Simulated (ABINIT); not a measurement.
# SiC (Moissanite 3C) (F-43m) in ABINIT: settings compared, part 2 of 2

ABINIT 10.8.3 (patched build). Earlier steps stand in the parts before.

## Step 5: Relaxation of cell and atoms, LDA

Contents of run.abi:

```
pp_dirpath "./"
pseudos "Si.upf, C.upf"

acell 3*1.0 Angstrom
rprim
     0.0000000000     2.1790000000     2.1790000000
     2.1790000000     0.0000000000     2.1790000000
     2.1790000000     2.1790000000     0.0000000000
ntypat 2
znucl 14 6
natom 2
typat 1 2
chkprim 0
chksymtnons 0
tolsym 1.0e-6
xred
            0.0            0.0            0.0
            3/4            3/4            3/4

ecut 1006.821291 eV
ecutsm 0.5

kptopt 1
ngkpt 8 8 8
nshiftk 1
shiftk 0.0 0.0 0.0

ixc 7

nband 8
occopt 3
tsmear 0.00183747

nstep 80
tolvrs 1.0e-12

iomode 3
prteig 0
prtebands 0
prtwf 0
prtden 0

ionmov 22
optcell 2
ntime 50
tolmxf 2.0e-5
dilatmx 1.08
```

Potentials or basis: PseudoDojo NC SR LDA v0.4.1 standard.

Command:

```sh
> abinit run.abi > log 2>&1
```

run.abo:

```text
.Version 10.8.3 of ABINIT
 Symmetries : space group F-4 3 m (#216); Bravais cF (face-center cubic)
================================================================================
 Values of the parameters that define the memory need of the present run
     intxc =       0    ionmov =      22      iscf =       7    lmnmax =       6
     lnmax =       6     mgfft =      36  mpssoang =       3    mqgrid =    3001
     natom =       2  nloc_mem =       1    nspden =       1   nspinor =       1
    nsppol =       1      nsym =      24    n1xccc =    2501    ntypat =       2
    occopt =       3   xclevel =       1
       mpw =        1924          nfft =       46656          nkpt =          29
================================================================================
================================================================================

--------------------------------------------------------------------------------
------------- Echo of variables that govern the present computation ------------
--------------------------------------------------------------------------------
 -outvars: echo values of preprocessed input variables --------
            acell      1.8897261259E+00  1.8897261259E+00  1.8897261259E+00 Bohr
              amu      2.80855000E+01  1.20110000E+01
          chkprim           0
      chksymtnons           0
          dilatmx      1.08000000E+00
             ecut      3.70000000E+01 Hartree
           ecutsm      5.00000000E-01 Hartree
           ionmov          22
              ixc           7
         kptrlatt        8    0    0      0    8    0      0    0    8
          kptrlen      4.65866071E+01
            natom           2
            nband           8
            ngfft          36      36      36
             nkpt          29
            nstep          80
             nsym          24
            ntime          50
           ntypat           2
           occopt           3
          optcell           2
           prtden           0
        prtebands           0
           prteig           0
            prtwf           0
            rprim      0.0000000000E+00  2.1790000000E+00  2.1790000000E+00
                       2.1790000000E+00  0.0000000000E+00  2.1790000000E+00
                       2.1790000000E+00  2.1790000000E+00  0.0000000000E+00
          spgroup         216
           tolmxf      2.00000000E-05
           tolsym      1.00000000E-06
           tolvrs      1.00000000E-12
           tsmear      1.83747000E-03 Hartree
            typat      1  2
           xangst      0.0000000000E+00  0.0000000000E+00  0.0000000000E+00
                       3.2685000000E+00  3.2685000000E+00  3.2685000000E+00
            xcart      0.0000000000E+00  0.0000000000E+00  0.0000000000E+00
                       6.1765698425E+00  6.1765698425E+00  6.1765698425E+00
             xred      0.0000000000E+00  0.0000000000E+00  0.0000000000E+00
                       7.5000000000E-01  7.5000000000E-01  7.5000000000E-01
            znucl       14.00000    6.00000

================================================================================

 chkinp: Checking input parameters for consistency.

================================================================================
== DATASET  1 ==================================================================

--- !DatasetInfo
iteration_state: {dtset: 1, }
dimensions: {natom: 2, nkpt: 29, mband: 8, nsppol: 1, nspinor: 1, nspden: 1, mpw: 1924, }
cutoff_energies: {ecut:  37.0, pawecutdg:  -1.0, }
electrons: {nelect:   8.00000000E+00, charge:   0.00000000E+00, occopt:   3.00000000E+00, tsmear:   1.83747000E-03, }
meta: {optdriver: 0, ionmov: 22, optcell: 2, iscf: 7, paral_kgb: 0, }
...
[... 16 lines left out ...]
- pspini: atom type   1  psp file is ./Si.upf
  14.00000   4.00000  180309                  znucl, zion, pspdat
12 -1012 2 -1 1510                            pspcod,pspxc,lmax,lloc,mmax
     nproj     2     2     2

- pspini: atom type   2  psp file is ./C.upf
   6.00000   4.00000  180309                  znucl, zion, pspdat
12 -1012 1 -1 1234                            pspcod,pspxc,lmax,lloc,mmax
     nproj     2     2     0

   8.81685569E+01                                ecore*ucvol(ha*bohr**3)
--------------------------------------------------------------------------------

================================================================================

=== [ionmov=22] Limited-memory Broyden-Fletcher-Goldfarb-Shanno method
================================================================================

--- Iteration: ( 1/50) Internal Cycle: (1/1)
--------------------------------------------------------------------------------

---SELF-CONSISTENT-FIELD CONVERGENCE--------------------------------------------
[... 374 lines left out ...]
 Difference of energy with previous step (new-old):
           Absolute (Ha)=-3.97119E-08
           Relative     =-3.84931E-09

 At Broyd/MD step   4, gradients are converged :
  max grad (force/stress) = 7.9660E-07 < tolmxf= 2.0000E-05 ha/bohr (free atoms)

================================================================================

 ----iterations are completed or convergence reached----

 Mean square residual over all n,k,spin=   36.432E-14; max=  46.392E-12
 reduced coordinates (array xred) for    2 atoms
       0.000000000000      0.000000000000      0.000000000000
       0.750000000000      0.750000000000      0.750000000000
 rms dE/dt=  0.0000E+00; max dE/dt=  0.0000E+00; dE/dt below (all hartree)
    1       0.000000000000      0.000000000000      0.000000000000
    2       0.000000000000      0.000000000000      0.000000000000

 cartesian coordinates (angstrom) at end:
    1      0.00000000000000     0.00000000000000     0.00000000000000
    2      3.24444112142010     3.24444112142010     3.24444112142010

 cartesian forces (hartree/bohr) at end:
    1     -0.00000000000000    -0.00000000000000    -0.00000000000000
    2     -0.00000000000000    -0.00000000000000    -0.00000000000000
 frms,max,avg= 0.0000000E+00 0.0000000E+00   0.000E+00  0.000E+00  0.000E+00 h/b

 cartesian forces (eV/Angstrom) at end:
    1     -0.00000000000000    -0.00000000000000    -0.00000000000000
    2     -0.00000000000000    -0.00000000000000    -0.00000000000000
 frms,max,avg= 0.0000000E+00 0.0000000E+00   0.000E+00  0.000E+00  0.000E+00 e/A
 length scales=  5.780461371364  5.780461371364  5.780461371364 bohr
              =  3.058888424156  3.058888424156  3.058888424156 angstroms
 Fermi (or HOMO) energy (hartree) =   0.29393   Average Vxc (hartree)=  -0.42478
 Eigenvalues (hartree) for nkpt=  29  k points:
 kpt#   1, nband=  8, wtk=  0.00195, kpt=  0.0000  0.0000  0.0000 (reduced coord)
  -0.29997    0.26964    0.26964    0.26964    0.51028    0.53995    0.53995    0.53995
      occupation numbers for kpt#   1
   2.00000    2.00000    2.00000    2.00000    0.00000    0.00000    0.00000    0.00000
 prteigrs : prtvol=0 or 1, do not print more k-points.

--- !EnergyTerms
iteration_state     : {dtset: 1, itime: 4, icycle: 1, }
comment             : Components of total free energy in Hartree
kinetic             :  5.97158805424295E+00
hartree             :  1.14753735613944E+00
xc                  : -3.79511785342879E+00
Ewald energy        : -1.05432177293394E+01
psp_core            :  6.45566848947503E-01
local_psp           : -4.03728797725010E+00
non_local_psp       :  2.94310844153971E-01
internal            : -1.03166204565345E+01
'-kT*entropy'       : -1.44153946815690E-09
total_energy        : -1.03166204579760E+01
total_energy_eV     : -2.80729544035174E+02
band_energy         :  4.14753784202185E-01
...

 Cartesian components of stress tensor (hartree/bohr^3)
  sigma(1 1)= -7.96598566E-09  sigma(3 2)=  0.00000000E+00
  sigma(2 2)= -7.96598566E-09  sigma(3 1)=  0.00000000E+00
  sigma(3 3)= -7.96598566E-09  sigma(2 1)=  0.00000000E+00

-Cartesian components of stress tensor (GPa)         [Pressure=  2.3437E-04 GPa]
- sigma(1 1)= -2.34367390E-04  sigma(3 2)=  0.00000000E+00
- sigma(2 2)= -2.34367390E-04  sigma(3 1)=  0.00000000E+00
- sigma(3 3)= -2.34367390E-04  sigma(2 1)=  0.00000000E+00

== END DATASET(S) ==============================================================
================================================================================

 -outvars: echo values of variables after computation  --------
            acell      5.7804613714E+00  5.7804613714E+00  5.7804613714E+00 Bohr
           etotal     -1.0316620458E+01
            fcart     -0.0000000000E+00 -0.0000000000E+00 -0.0000000000E+00
                      -0.0000000000E+00 -0.0000000000E+00 -0.0000000000E+00
            rprim      0.0000000000E+00  7.0710678119E-01  7.0710678119E-01
                       7.0710678119E-01  0.0000000000E+00  7.0710678119E-01
                       7.0710678119E-01  7.0710678119E-01  0.0000000000E+00
           strten     -7.9659856628E-09 -7.9659856636E-09 -7.9659856619E-09
                       0.0000000000E+00  0.0000000000E+00  0.0000000000E+00
           xangst      0.0000000000E+00  0.0000000000E+00  0.0000000000E+00
                       3.2444411214E+00  3.2444411214E+00  3.2444411214E+00
             xred      0.0000000000E+00  0.0000000000E+00  0.0000000000E+00
                       7.5000000000E-01  7.5000000000E-01  7.5000000000E-01
 Calculation completed.
```

What came out:

| Quantity | Value |
| --- | --- |
| Free energy | -280.7295 eV |
| Relaxed volume | 10.12 Å³/atom |
| Relaxed cell | a = 3.059 Å, b = 3.059 Å, c = 3.059 Å, α = 60.00°, β = 60.00°, γ = 60.00° |
| Space group after relaxing (to 0.05 Å) | F-43m (No. 216) |
| Energy gained by relaxing | 3.5 meV/atom |
| Ionic steps | 4 |
| Pressure after relaxing | 0.0 GPa |
| Band gap on the k mesh | 1.31 eV, indirect (least direct gap 4.55 eV) |

The path:
```
step  energy change (eV)  largest force (eV/Å)  pressure (GPa)  volume (Å³)
   1              0.0000                0.0000           -4.86        20.69
   2             -0.0063                0.0000           -1.65        20.39
   3             -0.0071                0.0000            0.06        20.23
   4             -0.0071                0.0000            0.00        20.24
```

Final structure:
```cif
data_structure
_symmetry_space_group_name_H-M 'P 1'
_symmetry_Int_Tables_number 1
_cell_length_a 3.0589
_cell_length_b 3.0589
_cell_length_c 3.0589
_cell_angle_alpha 60.000
_cell_angle_beta 60.000
_cell_angle_gamma 60.000
_cell_volume 20.24
loop_
_atom_site_label
_atom_site_type_symbol
_atom_site_fract_x
_atom_site_fract_y
_atom_site_fract_z
_atom_site_occupancy
Si1 Si 0.00000 0.00000 0.00000 1
C1 C 0.75000 0.75000 0.75000 1
```

A k mesh can miss the band edges. LDA usually gives volumes a few per cent too small.

## Step 6: Single point, LDA (cell relaxed)

Contents of run.abi:

```
# Pseudopotentials
pp_dirpath "./"
pseudos "Si.upf, C.upf"

# Structure
acell 3.0588884275 3.0588884275 3.0588884275 Angstrom
rprim
     0.0000000000     0.7071067812     0.7071067812
     0.7071067812     0.0000000000     0.7071067812
     0.7071067812     0.7071067812     0.0000000000
ntypat 2
znucl 14 6
natom 2
typat 1 2
xcart
     0.0000000000     0.0000000000     0.0000000000
     3.2444411250     3.2444411250     3.2444411250 Angstrom
chkprim 0
chksymtnons 0
tolsym 1.0e-6

# Plane-wave basis
ecut 37.0

# k points
kptopt 1
ngkpt 8 8 8
nshiftk 1
shiftk 0.0 0.0 0.0

# Exchange and correlation
ixc 7

# Bands and occupations
nband 8
occopt 3
tsmear 0.05 eV

# SCF cycle
nstep 100
tolvrs 1.0e-10

# Output
iomode 3
prtwf 0
prtden 0
prteig 0
prtebands 0
```

Potentials or basis: PseudoDojo NC SR LDA v0.4.1 standard.

Command:

```sh
> abinit run.abi > log 2>&1
```

Hardware: 1 thread of AMD EPYC 9R45 (Zen 5), shared host.

Results (log left out):

```
Free energy                                           : -280.7300 eV
Pressure                                              : -0.4 GPa
Band gap on the k mesh                                : 1.31 eV, indirect (least direct gap 4.55 eV)
Valence electrons inside the program's atomic spheres : Si 1.98; C 4.26
```

Levels at points of the mesh, in eV from the valence-band top:
```tsv
k point	band 1	band 2	band 3	band 4	band 5	band 6	band 7	band 8
(0.00, 0.00, 0.00)	-15.50	0.00	0.00	0.00	6.55	7.36	7.36	7.36
(0.50, 0.00, 0.00)	-11.80	-8.69	-1.06	-1.06	5.59	7.24	7.24	10.06
(0.50, 0.50, 0.00)	-10.29	-7.90	-3.24	-3.24	1.31	4.28	14.07	14.07
```

## Step 7: The runs side by side

```tsv
task	level	potentials or basis	cell	cutoff (eV)	cell freedom (optcell)	optimiser (ionmov)	cutoff smearing ecutsm (Ha)	force stop (Ha/bohr)	fine-grid cutoff	gap on the mesh (eV)	pressure (GPa)	relaxed volume (Å³/atom)
single point	PBE	SG15 NC PBE v1.2	as given	1116	-	-	-	-	-	1.38	3.5	-
relaxation of cell and atoms	PBEsol	JTH PAW PBE v2.0	relaxed	517	2	2	0.5	2e-05	1034.03 eV	1.24	0.0	10.32
single point	LDA	PseudoDojo NC SR LDA v0.4.1 standard	as given	1007	-	-	-	-	-	1.33	-5.2	-
relaxation of cell and atoms	LDA	PseudoDojo NC SR LDA v0.4.1 standard	relaxed	1007	2	22	0.5	2e-05	-	1.31	0.0	10.12
single point	LDA	PseudoDojo NC SR LDA v0.4.1 standard	cell relaxed	1007	-	-	-	-	-	1.31	-0.4	-
```

Alike in all rows: no spin polarisation; k mesh 8 × 8 × 8; smearing fermi-dirac 0.05 eV.

Caveats: the PAW data sets were made with another functional, which shifts forces and pressure a little (some runs).

Absolute energies hang on the potentials; compare differences alone.

## Step 8: Comparison with measurements

Step 2. Measured gap of SiC: 2.4 eV (indirect; quoted in “Insight into the structural, elastic and electronic properties of a new orthorhombic 6O-SiC polytype”, 2020, pmc:7200658). This calculation gives 1.38 eV (-1.02 eV). The value is that of PBE on a finite k mesh, which can miss the band edges, without temperature or zero-point motion. Semilocal functionals fall short of measured gaps as a rule.

Step 4. Against the measured gap of SiC, 2.4 eV (indirect; quoted in “Insight into the structural, elastic and electronic properties of a new orthorhombic 6O-SiC polytype”, 2020, pmc:7200658), the calculated 1.33 eV is off by -1.07 eV. The value is that of LDA on a finite k mesh, which can miss the band edges, without temperature or zero-point motion. Semilocal functionals fall short of measured gaps as a rule.
